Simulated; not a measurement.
A crystal relaxed with r2SCAN has space group C2/c (No. 15) and a = 12.655 Å, b = 12.488 Å, c = 6.595 Å, β = 90.8°.

| atom | site | x | y | z |
| --- | --- | --- | --- | --- |
| Xx | 8f | 0.4247 | 0.6755 | 0.0107 |
| Xx | 8f | 0.1737 | 0.0757 | 0.0098 |
| Os | 4e | 0.5000 | 0.5054 | 0.7500 |
| Br | 8f | 0.3814 | 0.8030 | 0.4068 |
| Br | 8f | 0.6964 | 0.8872 | 0.5950 |

r2SCAN gives an indirect gap of 0.93 eV, from C to k = (0.188, 0.188, 0.010); the least direct gap is 0.96 eV at Y₂–Γ (0.60 of the way from Y₂). With HSE06 the valence top lies at C and the conduction bottom at k = (0.188, 0.188, 0.010), 1.33 eV higher; the smallest vertical gap, at Y₂–Γ (0.60 of the way from Y₂), is 1.34 eV. Least and direct gap differ so little that the kind isn't settled. With PBE the valence top lies at C and the conduction bottom at Y₂–Γ (0.60 of the way from Y₂), 0.70 eV higher; the smallest vertical gap, at Y₂–Γ (0.60 of the way from Y₂), is 0.72 eV. Meshes: r2SCAN 4×4×4, HSE06 2×2×2, PBE 4×4×4. r2SCAN's ε∞ is 6.5, 6.4 and 9.5 along x, y and z.

Problem. Which element is Xx?
A. Y
B. La
C. Sc
D. Lu

Solution. A. Xx is Y: Y4OsBr4 (C2/c) from a database of computed structures. Y is surrounded by 2 Os at 2.90–2.91 Å and 4 Br at 2.97–3.13 Å; Y is surrounded by 2 Os at 2.90–2.91 Å and 4 Br at 2.96–3.12 Å; Os is surrounded by 8 Y at 2.90–2.91 Å and 2 Os at 3.30 Å; Br is surrounded by 4 Y at 2.97–3.12 Å; Br is surrounded by 4 Y at 2.96–3.13 Å.

No spin polarisation and no zero-point or thermal motion.

Spin-orbit coupling is left out, which matters wherever the heavy atoms make up the band edges.

Where an edge lies off the special points, it is a point of the mesh or the k point where a search put PBE's edge or least direct gap, reused for the other functionals, whose own edges may lie a little apart; PBE's own value is read along its path and can be a few hundredths of an eV high.

Coordinates of k points refer to the reciprocal vectors of the primitive cell of the runs.

The meshes of the hybrids are coarse, so their gaps aren't converged to the digits shown.

For a response run the program warns that the ground state's bands aren't all converged, so ε∞ carries an extra error.

Time and hardware: 7 timed runs behind this (inputs of 18 atoms) needed 11 s to 4.4 min of wall time each (median 56 s), on one NVIDIA H100 GPU, with 4 threads of AMD EPYC 7R13 (Zen 3). Of these: r2SCAN single point, 11 s; PBE band structure, 23 s; PBE relaxation, 49 s; r2SCAN relaxation, 56 s; HSE06 single point, 99 s. The times give a sense of scale, and aren't a controlled comparison. The hosts were shared with other jobs. The program was a development build.
